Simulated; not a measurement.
SbPd under changes of volume

One of the cells (20.104 Å³/atom); the others are scaled copies at fixed shape and fractional positions:

```
CELL_PARAMETERS angstrom
4.07530 0.00000 0.00000
-2.03765 3.52931 0.00000
0.00000 0.00000 5.59100
ATOMIC_POSITIONS crystal
Sb 0.66667 0.33333 0.75000
Sb 0.33333 0.66667 0.25000
Pd 0.00000 0.00000 0.50000
Pd 0.00000 0.00000 0.00000
```

- Program: an electronic-structure code
- Functional: PBEsol
- Potentials or basis: built-in PAW
- Cutoff: 420 eV (not typed: the program's choice for these potentials)
- k mesh: 8 × 8 × 5
- Occupations: fermi-dirac, width 0.05 eV
- Spin: no spin polarisation

| volume (Å³/atom) | energy over the lowest point (meV/atom) | pressure (GPa) |
| --- | --- | --- |
| 18.898 | 34.88 | 9.3 |
| 19.300 | 15.89 | 6.0 |
| 19.702 | 4.53 | 3.1 |
| 20.104 | 0.00 | 0.5 |
| 20.506 | 1.65 | -1.8 |
| 20.908 | ? | ? |
| 21.310 | 20.94 | -5.7 |

Q: What does the run at 20.908 Å³/atom give?

A: Energy over the lowest point 8.83 meV/atom; pressure -3.9 GPa.

Worked out: A Birch-Murnaghan fit of order 3 (a polynomial in V^(-2/3)) to the other rows has its minimum at 20.19 Å³/atom with B0 = V·E''(V) = 120 GPa and B' = 4.4 at fixed shape and positions, which overstates the stiffness. It gives 8.81 meV/atom at 20.908 Å³/atom, against the run's 8.83, and -dE/dV = -3.9 GPa, against -3.9.

Energies are extrapolated to zero smearing.

Caveats: the PAW data sets come from PBE, with cores solved anew for the run's functional, which leaves a small shift of forces and pressure.

Timing: 7 timed runs behind this (PBEsol single point; inputs of 4 atoms) needed 1.8 to 2.9 s of wall time each (median 2.2 s), on 2 threads of AMD EPYC 7R13 (Zen 3). Launch command: `dft run input.yaml --threads 2 --pin off --max-ram 5632MiB --backend cpu --events-out ev --progress --plain --runs-dir out`. The hosts were shared, so the times are rough. The program was a development build.
